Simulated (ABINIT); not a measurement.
# TiP (P6_3/mmc) in ABINIT: reference runs

Reference runs on TiP: the cell as given and a disturbed copy.

Program: ABINIT 10.8.3 (patched build). These are calculated values, not measurements. Logs are shortened: lines on timing, memory, paths and dates and some standing lists are left out, and cuts for length are marked. The log counts tension as positive stress, the text compression.

### 1 The crystal as given

The structure is hexagonal, space group P6_3/mmc (No. 194). Conventional cell: a = 4.234 Å, b = 4.234 Å, c = 4.871 Å, α = 90.00°, β = 90.00°, γ = 120.00°. Ti (site symmetry -6m2) has 5 P at 2.44 Å as nearest neighbours. P (site symmetry -6m2) is surrounded by 5 Ti at 2.44 Å.

The cell comes from a database or a generator and needn't be the stable form of this composition.

### 2 Single point, PBE

File run.abi:

```
# Pseudopotentials
pp_dirpath "./"
pseudos "Ti.GGA_PBE-JTH.xml, P.GGA_PBE-JTH.xml"

# Structure
acell 8.0009306494 8.0009306493 9.2047123339
rprim
     1.0000000000     0.0000000000     0.0000000000
    -0.5000000000     0.8660254038     0.0000000000
     0.0000000000     0.0000000000     1.0000000000
ntypat 2
znucl 22 15
natom 4
typat 1 1 2 2
xred
     0.3333333333     0.6666666667     0.2500000000
     0.6666666667     0.3333333333     0.7500000000
     0.6666666667     0.3333333333     0.2500000000
     0.3333333333     0.6666666667     0.7500000000

# Plane-wave basis
ecut 20.0
pawecutdg 40.0
pawxcdev 0

# k points
kptopt 1
ngkpt 7 7 6
nshiftk 1
shiftk 0.0 0.0 0.0

# Exchange and correlation
ixc 11

# Bands and occupations
nband 21
occopt 3
tsmear 0.00183747

# SCF cycle
nstep 100
tolvrs 1.0e-9

# Output
iomode 3
prtwf 0
prteig 0
prtebands 0
enunit 2
prtden 1
prtvha 1
prtvclmb 1
prtpot 1
```

Potentials or basis: JTH PAW PBE v2.0.

Launch:

```
abinit run.abi > log 2>&1
```

run.abo:

```text
.Version 10.8.3 of ABINIT
 Symmetries : space group P6_3/m m c (#194); Bravais hP (primitive hexag.)
================================================================================
 Values of the parameters that define the memory need of the present run
     intxc =       0    ionmov =       0      iscf =      17    lmnmax =      18
     lnmax =       6     mgfft =      40  mpssoang =       3    mqgrid =    3001
     natom =       4  nloc_mem =       2    nspden =       1   nspinor =       1
    nsppol =       1      nsym =      24    n1xccc =       1    ntypat =       2
    occopt =       3   xclevel =       2
       mpw =        2196          nfft =       51840          nkpt =          32
 PAW method is used; the additional fine FFT grid is defined by:
   mgfftf=        54    nfftf =    124416
================================================================================
================================================================================

--------------------------------------------------------------------------------
------------- Echo of variables that govern the present computation ------------
--------------------------------------------------------------------------------
 -outvars: echo values of preprocessed input variables --------
            acell      8.0009306494E+00  8.0009306493E+00  9.2047123339E+00 Bohr
              amu      4.78800000E+01  3.09737620E+01
             ecut      2.00000000E+01 Hartree
           enunit           2
              ixc          11
         kptrlatt        7    0    0      0    7    0      0    0    6
          kptrlen      5.52282740E+01
            natom           4
            nband          21
            ngfft          36      36      40
          ngfftdg          48      48      54
             nkpt          32
            nstep         100
             nsym          24
           ntypat           2
           occopt           3
        pawecutdg      4.00000000E+01 Hartree
         pawxcdev           0
        prtebands           0
           prteig           0
           prtpot           1
         prtvclmb           1
           prtvha           1
            prtwf           0
            rprim      1.0000000000E+00  0.0000000000E+00  0.0000000000E+00
                      -5.0000000000E-01  8.6602540380E-01  0.0000000000E+00
                       0.0000000000E+00  0.0000000000E+00  1.0000000000E+00
          spgroup         194
           tolvrs      1.00000000E-09
           tsmear      1.83747000E-03 Hartree
            typat      1  1  2  2
           useylm           1
           xangst      1.7639163413E-11  2.4444491722E+00  1.2177309992E+00
                       2.1169550814E+00  1.2222245861E+00  3.6531929975E+00
                       2.1169550814E+00  1.2222245861E+00  1.2177309992E+00
                       1.7639163413E-11  2.4444491722E+00  3.6531929975E+00
            xcart      3.3333187941E-11  4.6193394642E+00  2.3011780835E+00
                       4.0004653247E+00  2.3096697321E+00  6.9035342504E+00
                       4.0004653247E+00  2.3096697321E+00  2.3011780835E+00
[... 174 lines left out ...]
  -0.18164   -0.10418    0.10904    0.13309    0.13309    0.15600    0.15600    0.23996
   0.23996    0.25901    0.28240    0.30926    0.30926
      occupation numbers for kpt#   1
   2.00000    2.00000    2.00000    2.00000    2.00000    2.00000    2.00000    2.00000
   2.00000    2.00000    2.00000    2.00000    2.00000    2.00000    2.00000    1.99997
   1.99997    1.35514    0.00001    0.00000    0.00000
 prteigrs : prtvol=0 or 1, do not print more k-points.

 Fermi (or HOMO) energy (eV) =   7.08513   Average Vxc (eV)= -10.05438
 Eigenvalues (   eV  ) for nkpt=  32  k points:
 kpt#   1, nband= 21, wtk=  0.00340, kpt=  0.0000  0.0000  0.0000 (reduced coord)
 -50.16379  -50.14747  -26.48621  -26.48621  -26.46748  -26.44259  -26.44259  -26.36110
  -4.94271   -2.83494    2.96706    3.62161    3.62161    4.24494    4.24494    6.52952
   6.52952    7.04800    7.68445    8.41527    8.41527
 prteigrs : prtvol=0 or 1, do not print more k-points.

--- !EnergyTerms
iteration_state     : {dtset: 1, }
comment             : Components of total free energy in Hartree
kinetic             :  2.06995700243187E+01
hartree             :  3.38133728938545E+01
xc                  : -1.10525579691530E+01
Ewald energy        : -8.59562353980932E+01
psp_core            :  3.45662828316081E+00
local_psp           : -9.50323018821501E+01
PAW spherical_terms :  3.30257509941693E+00
internal            : -1.30768948948645E+02
'-kT*entropy'       : -1.07664132833491E-03
total_energy        : -1.30770025589974E+02
total_energy_eV     : -3.55843367572559E+03
...

--- !EnergyTermsDC
iteration_state     : {dtset: 1, }
comment             : '"Double-counting" decomposition of free energy'
band_energy         : -1.74129768336908E+01
Ewald energy        : -8.59562353980932E+01
psp_core            :  3.45662828316081E+00
xc_dc               : -3.27385812851992E+01
PAW spherical_terms :  1.88222170645123E+00
internal            : -1.30768943527371E+02
'-kT*entropy'       : -1.07664132833491E-03
total_energy_dc     : -1.30770020168700E+02
total_energy_dc_eV  : -3.55843352820521E+03
...

--- !EnergyTermsWithPAWCore
iteration_state     : {dtset: 1, }
comment             : 'Components of total free energy, including PAW core contributions'
Total energy        : -2.39195530894142E+03
Total energy DC     : -2.39195530352014E+03
Total energy (eV)   : -6.50884197947297E+04
Total energy DC (eV): -6.50884196472093E+04
...

 Cartesian components of stress tensor (hartree/bohr^3)
  sigma(1 1)= -8.36380494E-06  sigma(3 2)=  0.00000000E+00
  sigma(2 2)= -8.36380501E-06  sigma(3 1)=  0.00000000E+00
  sigma(3 3)= -4.03853838E-06  sigma(2 1)= -4.88177361E-14

-Cartesian components of stress tensor (GPa)         [Pressure=  2.0365E-01 GPa]
- sigma(1 1)= -2.46071637E-01  sigma(3 2)=  0.00000000E+00
- sigma(2 2)= -2.46071639E-01  sigma(3 1)=  0.00000000E+00
- sigma(3 3)= -1.18817901E-01  sigma(2 1)= -1.43626738E-09

== END DATASET(S) ==============================================================
================================================================================

 -outvars: echo values of variables after computation  --------
            acell      8.0009306494E+00  8.0009306493E+00  9.2047123339E+00 Bohr
           etotal     -1.3077002017E+02
            fcart     -8.0769960630E-28  3.8083256118E-27 -1.1426913760E-31
                       8.0769960630E-28 -3.9637674735E-27  1.1426913760E-31
                      -0.0000000000E+00  6.9948837768E-28 -0.0000000000E+00
                      -0.0000000000E+00 -5.4404651597E-28 -0.0000000000E+00
            rprim      1.0000000000E+00  0.0000000000E+00  0.0000000000E+00
                      -5.0000000000E-01  8.6602540380E-01  0.0000000000E+00
                       0.0000000000E+00  0.0000000000E+00  1.0000000000E+00
           strten     -8.3638049408E-06 -8.3638050148E-06 -4.0385383848E-06
                       0.0000000000E+00  0.0000000000E+00 -4.8817736079E-14
           xangst      1.7639163413E-11  2.4444491722E+00  1.2177309992E+00
                       2.1169550814E+00  1.2222245861E+00  3.6531929975E+00
                       2.1169550814E+00  1.2222245861E+00  1.2177309992E+00
                       1.7639163413E-11  2.4444491722E+00  3.6531929975E+00
             xred      3.3333333333E-01  6.6666666667E-01  2.5000000000E-01
                       6.6666666667E-01  3.3333333333E-01  7.5000000000E-01
                       6.6666666667E-01  3.3333333333E-01  2.5000000000E-01
                       3.3333333333E-01  6.6666666667E-01  7.5000000000E-01
 Calculation completed.
```

Wall time 56 s (1 thread of Arm Neoverse V2, shared host); peak memory 0.17 GiB.

What came out:

```yaml
Free_energy: -3558.4335 eV
Pressure: 0.2 GPa
Band_gap_on_the_k_mesh: none (metal or under the smearing width)
Valence_electrons_inside_the_program's_atomic_spheres: Ti 10.22; P 1.59
```

### 3 Single point, PBE (atoms moved at random, drawn with an rms of 0.05 Å)

File run.abi:

```
# Pseudopotentials
pp_dirpath "./"
pseudos "Ti.GGA_PBE-JTH.xml, P.GGA_PBE-JTH.xml"

# Structure
acell 3*1.0 Angstrom
rprim
     4.2339101657     0.0000000000     0.0000000000
    -2.1169550828     3.6666737608     0.0000000000
     0.0000000000     0.0000000000     4.8709240000
ntypat 2
znucl 22 15
natom 4
typat 1 1 2 2
xcart
     0.0094971047     4.6416046804     2.1616714633
     3.9871677780     2.3032719469     6.8784882281
     4.0066060390     2.3825328831     2.3293721173
    -0.0750367280     4.6165285961     6.9257268118
chkprim 0
chksymtnons 0
tolsym 1.0e-6

# Plane-wave basis
ecut 544.227725 eV
pawecutdg 40.0
pawxcdev 0

# k points
kptopt 1
ngkpt 7 7 6
nshiftk 1
shiftk 0.0 0.0 0.0

# Exchange and correlation
ixc 11

# Bands and occupations
nband 21
occopt 3
tsmear 0.05 eV

# SCF cycle
nstep 100
tolvrs 1.0e-9

# Output
iomode 3
prtwf 0
prtden 0
prteig 0
prtebands 0
enunit 2
```

Potentials or basis: JTH PAW PBE v2.0.

Launch:

```
abinit run.abi > log 2>&1
```

run.abo:

```text
.Version 10.8.3 of ABINIT
 Symmetries : space group P1 (#  1); Bravais aP (primitive triclinic)
================================================================================
 Values of the parameters that define the memory need of the present run
     intxc =       0    ionmov =       0      iscf =      17    lmnmax =      18
     lnmax =       6     mgfft =      40  mpssoang =       3    mqgrid =    3001
     natom =       4  nloc_mem =       2    nspden =       1   nspinor =       1
    nsppol =       1      nsym =       1    n1xccc =       1    ntypat =       2
    occopt =       3   xclevel =       2
       mpw =        2196          nfft =       51840          nkpt =         148
 PAW method is used; the additional fine FFT grid is defined by:
   mgfftf=        54    nfftf =    124416
================================================================================
================================================================================

--------------------------------------------------------------------------------
------------- Echo of variables that govern the present computation ------------
--------------------------------------------------------------------------------
 -outvars: echo values of preprocessed input variables --------
            acell      1.8897261259E+00  1.8897261259E+00  1.8897261259E+00 Bohr
              amu      4.78800000E+01  3.09737620E+01
          chkprim           0
      chksymtnons           0
             ecut      2.00000000E+01 Hartree
           enunit           2
                       outvar_i_n : Printing only first  50 k-points.
              ixc          11
                       outvar_i_n : Printing only first  50 k-points.
         kptrlatt        7    0    0      0    7    0      0    0    6
          kptrlen      5.52282740E+01
            natom           4
            nband          21
            ngfft          36      36      40
          ngfftdg          48      48      54
             nkpt         148
            nstep         100
             nsym           1
           ntypat           2
                       prtocc : prtvol=0, do not print more k-points.
           occopt           3
        pawecutdg      4.00000000E+01 Hartree
         pawxcdev           0
           prtden           0
        prtebands           0
           prteig           0
            prtwf           0
            rprim      4.2339101657E+00  0.0000000000E+00  0.0000000000E+00
                      -2.1169550828E+00  3.6666737608E+00  0.0000000000E+00
                       0.0000000000E+00  0.0000000000E+00  4.8709240000E+00
          spgroup           1
           tolsym      1.00000000E-06
           tolvrs      1.00000000E-09
           tsmear      1.83746611E-03 Hartree
            typat      1  1  2  2
           useylm           1
                       outvars : Printing only first  50 k-points.
           xangst      5.0256513734E-03  2.4562314172E+00  1.1439072751E+00
                       2.1099183227E+00  1.2188390240E+00  3.6399392133E+00
                       2.1202046075E+00  1.2607821051E+00  1.2326506394E+00
                      -3.9707726411E-02  2.4429617249E+00  3.6649367953E+00
            xcart      9.4971047000E-03  4.6416046804E+00  2.1616714633E+00
                       3.9871677780E+00  2.3032719469E+00  6.8784882281E+00
                       4.0066060390E+00  2.3825328831E+00  2.3293721173E+00
                      -7.5036728000E-02  4.6165285961E+00  6.9257268118E+00
             xred      3.3612699977E-01  6.6987999955E-01  2.3484399984E-01
                       6.6454299955E-01  3.3240999977E-01  7.4727899949E-01
                       6.7269199954E-01  3.4384899976E-01  2.5306299982E-01
                       3.2375199978E-01  6.6626099955E-01  7.5241099949E-01
            znucl       22.00000   15.00000

[... 142 lines left out ...]
    4      -0.052681608532      0.019862072915      0.184114288591

 cartesian coordinates (angstrom) at end:
    1      0.00502565137339     2.45623141722205     1.14390727506166
    2      2.10991832273296     1.21883902398479     3.63993921330570
    3      2.12020460746676     1.26078210510821     1.23265063935179
    4     -0.03970772641139     2.44296172488081     3.66493679525811

 cartesian forces (hartree/bohr) at end:
    1     -0.00167122380315     0.00304896657432     0.02098352271293
    2     -0.00420903907194     0.00148878179935     0.00961606261202
    3     -0.00070511027333    -0.00547157133358    -0.01059350702262
    4      0.00658537314842     0.00093382295990    -0.02000607830234
 frms,max,avg= 9.7976977E-03 2.0983523E-02  -9.381E-07  1.193E-06  3.901E-06 h/b

 cartesian forces (eV/Angstrom) at end:
    1     -0.08593778323209     0.15678416502430     1.07901612156726
    2     -0.21643749131434     0.07655623819550     0.49447782082737
    3     -0.03625822807786    -0.28135951050751    -0.54474003329740
    4      0.33863350262430     0.04801910728770    -1.02875390909722
 frms,max,avg= 5.0381787E-01 1.0790161E+00  -4.824E-05  6.133E-05  2.006E-04 e/A
 length scales=  1.889726125908  1.889726125908  1.889726125908 bohr
              =  1.000000000000  1.000000000000  1.000000000000 angstroms
 Fermi (or HOMO) energy (hartree) =   0.26030   Average Vxc (hartree)=  -0.36943
 Eigenvalues (hartree) for nkpt= 148  k points:
 kpt#   1, nband= 21, wtk=  0.00340, kpt=  0.0000  0.0000  0.0000 (reduced coord)
  -1.84332   -1.84271   -0.97326   -0.97322   -0.97256   -0.97166   -0.97156   -0.96862
  -0.18160   -0.10412    0.10930    0.13141    0.13500    0.15397    0.15752    0.23967
   0.24000    0.25492    0.28689    0.30892    0.30983
      occupation numbers for kpt#   1
   2.00000    2.00000    2.00000    2.00000    2.00000    2.00000    2.00000    2.00000
   2.00000    2.00000    2.00000    2.00000    2.00000    2.00000    2.00000    1.99997
   1.99997    1.89867    0.00000    0.00000    0.00000
 prteigrs : prtvol=0 or 1, do not print more k-points.

 Fermi (or HOMO) energy (eV) =   7.08317   Average Vxc (eV)= -10.05277
 Eigenvalues (   eV  ) for nkpt= 148  k points:
 kpt#   1, nband= 21, wtk=  0.00340, kpt=  0.0000  0.0000  0.0000 (reduced coord)
 -50.15934  -50.14277  -26.48367  -26.48272  -26.46470  -26.44034  -26.43758  -26.35761
  -4.94146   -2.83329    2.97417    3.57578    3.67344    4.18971    4.28632    6.52186
   6.53079    6.93665    7.80661    8.40604    8.43095
 prteigrs : prtvol=0 or 1, do not print more k-points.

--- !EnergyTerms
iteration_state     : {dtset: 1, }
comment             : Components of total free energy in Hartree
kinetic             :  2.07064386140426E+01
hartree             :  3.38507428030889E+01
xc                  : -1.10542381169252E+01
Ewald energy        : -8.59190087683404E+01
psp_core            :  3.45662827615621E+00
local_psp           : -9.51127527193508E+01
PAW spherical_terms :  3.30560434652704E+00
internal            : -1.30766585564802E+02
'-kT*entropy'       : -1.08430924179646E-03
total_energy        : -1.30767669874043E+02
total_energy_eV     : -3.55836957342953E+03
...

--- !EnergyTermsDC
iteration_state     : {dtset: 1, }
comment             : '"Double-counting" decomposition of free energy'
band_energy         : -1.74107349471207E+01
Ewald energy        : -8.59190087683404E+01
psp_core            :  3.45662827615621E+00
xc_dc               : -3.27755160801743E+01
PAW spherical_terms :  1.88204451085982E+00
internal            : -1.30766587008619E+02
'-kT*entropy'       : -1.08430924179646E-03
total_energy_dc     : -1.30767671317861E+02
total_energy_dc_eV  : -3.55836961271781E+03
...

--- !EnergyTermsWithPAWCore
iteration_state     : {dtset: 1, }
comment             : 'Components of total free energy, including PAW core contributions'
Total energy        : -2.39195295322549E+03
Total energy DC     : -2.39195295466930E+03
Total energy (eV)   : -6.50883556924336E+04
Total energy DC (eV): -6.50883557317219E+04
...

 Cartesian components of stress tensor (hartree/bohr^3)
  sigma(1 1)= -3.29435131E-05  sigma(3 2)=  2.95411312E-06
  sigma(2 2)=  1.12452313E-05  sigma(3 1)= -2.23279483E-06
  sigma(3 3)= -3.60045847E-05  sigma(2 1)= -2.63942744E-05

-Cartesian components of stress tensor (GPa)         [Pressure=  5.6589E-01 GPa]
- sigma(1 1)= -9.69231618E-01  sigma(3 2)=  8.69130086E-02
- sigma(2 2)=  3.30846128E-01  sigma(3 1)= -6.56910920E-02
- sigma(3 3)= -1.05929145E+00  sigma(2 1)= -7.76546363E-01

== END DATASET(S) ==============================================================
================================================================================

 -outvars: echo values of variables after computation  --------
            acell      1.8897261259E+00  1.8897261259E+00  1.8897261259E+00 Bohr
           etotal     -1.3076767132E+02
            fcart     -1.6712238032E-03  3.0489665743E-03  2.0983522713E-02
                      -4.2090390719E-03  1.4887817993E-03  9.6160626120E-03
                      -7.0511027333E-04 -5.4715713336E-03 -1.0593507023E-02
                       6.5853731484E-03  9.3382295990E-04 -2.0006078302E-02
            rprim      4.2339101657E+00  0.0000000000E+00  0.0000000000E+00
                      -2.1169550828E+00  3.6666737608E+00  0.0000000000E+00
                       0.0000000000E+00  0.0000000000E+00  4.8709240000E+00
           strten     -3.2943513108E-05  1.1245231312E-05 -3.6004584679E-05
                       2.9541131184E-06 -2.2327948347E-06 -2.6394274417E-05
           xangst      5.0256513734E-03  2.4562314172E+00  1.1439072751E+00
                       2.1099183227E+00  1.2188390240E+00  3.6399392133E+00
                       2.1202046075E+00  1.2607821051E+00  1.2326506394E+00
                      -3.9707726411E-02  2.4429617249E+00  3.6649367953E+00
             xred      3.3612699977E-01  6.6987999955E-01  2.3484399984E-01
                       6.6454299955E-01  3.3240999977E-01  7.4727899949E-01
                       6.7269199954E-01  3.4384899976E-01  2.5306299982E-01
                       3.2375199978E-01  6.6626099955E-01  7.5241099949E-01
 Calculation completed.
```

Run time: 4.8 min. Hardware: 1 thread of Arm Neoverse V2, shared host; peak memory 0.31 GiB.

What came out:

```yaml
Free_energy: -3558.3696 eV
Pressure: 0.6 GPa
Largest_force: 1.094 eV/Å
Band_gap_on_the_k_mesh: none (metal or under the smearing width)
Valence_electrons_inside_the_program's_atomic_spheres: Ti 10.23, 10.22; P 1.62
```

Forces on the atoms (eV/Å):
```
Ti  -0.086  0.157  1.079
Ti  -0.216  0.077  0.494
P   -0.036 -0.281 -0.545
P    0.339  0.048 -1.029
```

Stress tensor (GPa, compression positive):
```
 0.97  0.78  0.07
 0.78 -0.33 -0.09
 0.07 -0.09  1.06
```
